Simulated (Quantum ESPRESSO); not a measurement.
Crystal: AlAs.

```
CELL_PARAMETERS angstrom
0.00000 2.83040 2.83040
2.83040 0.00000 2.83040
2.83040 2.83040 0.00000
ATOMIC_POSITIONS crystal
As 0.75000 0.75000 0.75000
Al 0.00000 0.00000 0.00000
```

| Property | Result |
| --- | --- |
| Program | Quantum ESPRESSO 7.5 |
| Task | phonons |
| Functional | vdW-DF-cx |
| Potentials or basis | PseudoDojo 0.4.1 SR PBE standard |
| Cutoff | 1143 eV |
| Density cutoff | 4572 eV |
| k mesh | 6 × 6 × 6, shifted |
| Occupations | fermi-dirac, width 0.05 eV |
| Spin | no spin polarisation |
| Mixing beta | 0.5 |
| Most SCF iterations | 120 |
| SCF threshold | 4e-10 Ry |

The cell and the atoms were relaxed first, to 22.92 Å³/atom (a = 4.017 Å, b = 4.017 Å, c = 4.017 Å, α = 60.00°, β = 60.00°, γ = 60.00°), and the response was taken there.

The first run showed a gap, so the response started from a second, tighter run with fixed occupations.

The run gives a transverse optical frequency of 353 cm⁻¹, an electronic dielectric constant of 9.27 and Born charges of ±2.16 e.

**Question.** What are the longitudinal frequency and the static dielectric constant?

**Answer.** The longitudinal mode lies at 390 cm⁻¹, 37 cm⁻¹ over the transverse one, and the static constant is 11.29. The two agree with the Lyddane-Sachs-Teller relation: (390/353)² = 1.22 and 11.29/9.27 = 1.22.

Caveat: the potentials were made for another functional, which shifts forces and pressure.

Cost: the vdW-DF-cx phonon run behind this needed 18 min of wall time on one thread of Arm Neoverse V1. The host was shared with other jobs.
